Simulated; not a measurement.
MnSe:

```
Se Mn
1.0
     0.00000    2.91000    2.91000
     2.91000    0.00000    2.91000
     2.91000    2.91000    0.00000
Se Mn
1 1
Cartesian
  4.3650 4.3650 4.3650
  0.0000 0.0000 0.0000
```

* Program: an electronic-structure code
* Task: single point
* Functional: PBE
* Potentials or basis: all-electron LAPW, scalar-relativistic
* Cutoff: 285 eV (chosen from the basis error)
* Basis error allowed: 0.001 eV/atom
* k mesh: 8 × 8 × 8
* Occupations: fermi-dirac, width 0.05 eV
* Spin: collinear spin, ferromagnetic start
* Starting moments: [0.0, 4.0] μB

On this cell: pressure 2.6 GPa; largest force zero by symmetry; net moment 4.89 μB per cell; site moments Se +0.11; Mn +4.37 μB; band gap on the k mesh none (metal or under the smearing width).

The same run follows on a disturbed copy (atoms moved at random, drawn with an rms of 0.05 Å):

```
Se Mn
1.0
     0.00000    2.91000    2.91000
     2.91000    0.00000    2.91000
     2.91000    2.91000    0.00000
Se Mn
1 1
Direct
  0.74046 0.76411 0.75328
  0.98277 0.00222 0.01638
```

Q: What changes?

A: The energy (extrapolated to zero smearing) moves by +4.9 meV/atom; pressure 2.7 GPa; largest force 0.328 eV/Å; net moment 4.89 μB per cell; site moments Se +0.10; Mn +4.34 μB; band gap on the k mesh none (metal or under the smearing width).

Forces on the atoms (eV/Å):
```
Se   0.037  0.091 -0.313
Mn  -0.037 -0.091  0.313
```

Stress tensor (GPa, compression positive):
```
 2.73  1.36 -0.39
 1.36  2.72 -0.13
-0.39 -0.13  2.62
```

Caveats: a cell with one magnetic atom can't hold antiferromagnetic order, which such compounds often take; semilocal functionals often make such compounds metallic where correlation or magnetic order opens a gap, which also shifts bond lengths.

Of two timed runs behind this (PBE single point; inputs of 2 atoms), the shorter needed 25 s of wall time and the longer 2.8 min, on 2 threads of Intel Xeon Platinum 8259CL (Skylake/Cascade Lake). Launch command: `dft run input.yaml --threads 2 --pin off --max-ram 5120MiB --backend cpu --events-out ev --progress --plain --runs-dir out`. The hosts were shared, so the times are rough. The program was a development build.
